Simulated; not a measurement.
SiC (Moissanite 3C): the effect of functional

SiC (Moissanite 3C):

```xyz
2
Lattice="0.0000 2.1790 2.1790 2.1790 0.0000 2.1790 2.1790 2.1790 0.0000" Properties=species:S:1:pos:R:3 pbc="T T T"
Si    0.0000    0.0000    0.0000
C     3.2685    3.2685    3.2685
```

Alike in all runs:

```yaml
Program: an electronic-structure code
Task: single point
Potentials_or_basis: all-electron PAW datasets made for the crystal
k_mesh: 8 × 8 × 8
Occupations: fermi-dirac, width 0.05 eV
Spin: no spin polarisation
```

Task: One run gave: gap on the mesh 2.23 eV. Which functional did it use?
A. PBE
B. PBE0
C. HSE06

Result: C.

```csv
functional,cutoff,gap on the mesh (eV)
PBE,340 eV,1.36
HSE06,430 eV,2.23
PBE0,430 eV,2.95
```

A k mesh can miss the band edges.

Not every run made on this cell is shown here.

Timing: 3 timed runs behind this (inputs of 2 atoms) took 7.7 s to 6.4 min of wall time each, on one thread of Intel Xeon Platinum 8259CL (Skylake/Cascade Lake). The hosts were shared with other jobs. The program was a development build.
